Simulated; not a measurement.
Input and command of a calculation (plane waves; scalar-relativistic PAW potentials unless the input names others):

```yaml
crystal:
  lattice:
    - [3.4892375343, 0.0, 0.0]
    - [-1.7446187671, 3.0217683445, 0.0]
    - [0.0, 0.0, 5.3123280026]
  atoms:
    - { symbol: Zr, position: [0.0, 0.0, 0.0] }
    - { symbol: S, position: [0.3333333333, 0.6666666667, 0.278780683] }
    - { symbol: S, position: [0.6666666667, 0.3333333333, 0.721219317] }
basis:
  ecutwfc: 420
kpoints:
  mp_grid: { grid: [12, 12, 8] }
hamiltonian:
  xc: lda
scf:
  occupations: { method: fermi_dirac, width: 5.0 }
  max_iter: 50
output:
  forces: true
  eigenvalues: true
  stress: true
```

```bash
dft run input.yaml --threads 1 --pin off --max-ram 3072MiB --backend cpu --events-out ev --progress --plain --runs-dir out
```

Abridged log:
```
Basis set: ecut = 420 eV, 1103 PW (Γ)
Bands: 111, of which v1, the nominal top of the filled ones, is band 12 counted from 1 (11 counted from 0)
Symmetry: 12 space group operations
k-points: 131 of 1152
SCF iter   1: F=—  HF=-5883.282777 eV  |F-HF|=—  |Δ(HF+E_count)|=         —  Δρ=8.80e-2  dr2=9.18e0  ethr=1.77e-3  ⟨swp⟩=8.4  Hψ=64283  notcnv=0
SCF iter   2: F=—  HF=-5881.160066 eV  |F-HF|=—  |Δ(HF+E_count)|=    2.12e0  Δρ=3.69e-2  dr2=1.35e0  ethr=1.77e-3  ⟨swp⟩=1.0  Hψ=16768  notcnv=0
SCF iter   3: F=—  HF=-5880.811832 eV  |F-HF|=—  |Δ(HF+E_count)|=   3.48e-1  Δρ=9.77e-3  dr2=4.04e-2  ethr=1.77e-3  ⟨swp⟩=1.0  Hψ=14541  notcnv=0
SCF iter   4: F=—  HF=-5880.805390 eV  |F-HF|=—  |Δ(HF+E_count)|=   6.44e-3  Δρ=1.24e-3  dr2=9.75e-4  ethr=1.68e-4  ⟨swp⟩=1.0  Hψ=14694  notcnv=0
SCF iter   5: F=—  HF=-5880.805339 eV  |F-HF|=—  |Δ(HF+E_count)|=   5.15e-5  Δρ=2.97e-4  dr2=6.60e-5  ethr=4.06e-6  ⟨swp⟩=1.0  Hψ=14558  notcnv=0
SCF iter   6: F=—  HF=-5880.805331 eV  |F-HF|=—  |Δ(HF+E_count)|=   7.65e-6  Δρ=7.15e-5  dr2=4.80e-6  ethr=2.75e-7  ⟨swp⟩=1.0  Hψ=14592  notcnv=0
SCF iter   7: F=—  HF=-5880.805330 eV  |F-HF|=—  |Δ(HF+E_count)|=   5.94e-7  Δρ=1.54e-5  dr2=3.57e-7  ethr=2.00e-8  ⟨swp⟩=1.0  Hψ=14577  notcnv=0
SCF iter   8: F=-5880.805330 eV  HF=-5880.805330 eV  |F-HF|=7.27e-9  |Δ(HF+E_count)|=   7.62e-8  Δρ=4.25e-6  dr2=1.61e-8  ethr=4.17e-10  ⟨swp⟩=6.9  Hψ=41314  notcnv=0
SCF 1 converged in 8 iterations: F = -5880.805330 eV  dr2 = 1.61e-8
SCF converged after 8 iterations
Free energy (F): -5880.805330 eV
Harris-Foulkes:  -5880.805330 eV  (|F-HF|=7.27e-9)
Internal energy: -5766.364774 eV  (E = F + TS)
E sigma→0 (E₀):  -5823.585052 eV
Entropy (-TS):   -114.440556 eV (-38146.852 meV/atom)
Fermi energy:    9.051651 eV
--- Forces (eV/Å), atoms counted from 1 ---
  atom   1  Zr     0.00000000     0.00000000     0.00000000
  atom   2  S      0.00000000     0.00000000     4.99166913
  atom   3  S      0.00000000     0.00000000    -4.99166913
--- Stress (GPa, compression-positive) ---
       86.651430       0.000000       0.000000
        0.000000      86.651430       0.000000
        0.000000       0.000000      85.525342
  P = ⅓ Tr σ = 86.2761 GPa (862.761 kbar)
```

Task: What should be changed?

Result: The fault is a smearing of electronvolts (scf.occupations: {"method": "fermi_dirac", "width": 0.15} → {"method": "fermi_dirac", "width": 5.0}, the first being the value of the sound run). Setting it back cures it. The run converged all the same, with an energy at zero smearing 816 meV/atom below the reference's, pressure 86.28 GPa, largest force 4.992 eV/Å, no gap on the mesh, so convergence alone doesn't show that an input is right. A reference run on usual settings, whose relaxation ended at this geometry, converged, and the end of its own relaxation has pressure 7.00 GPa, largest force 0.001 eV/Å, no gap on the mesh (its cell was held, or driven to that pressure on purpose).

Time: 35 s on 1 thread of Arm Neoverse V2, on a shared host, peak memory 0.77 GiB.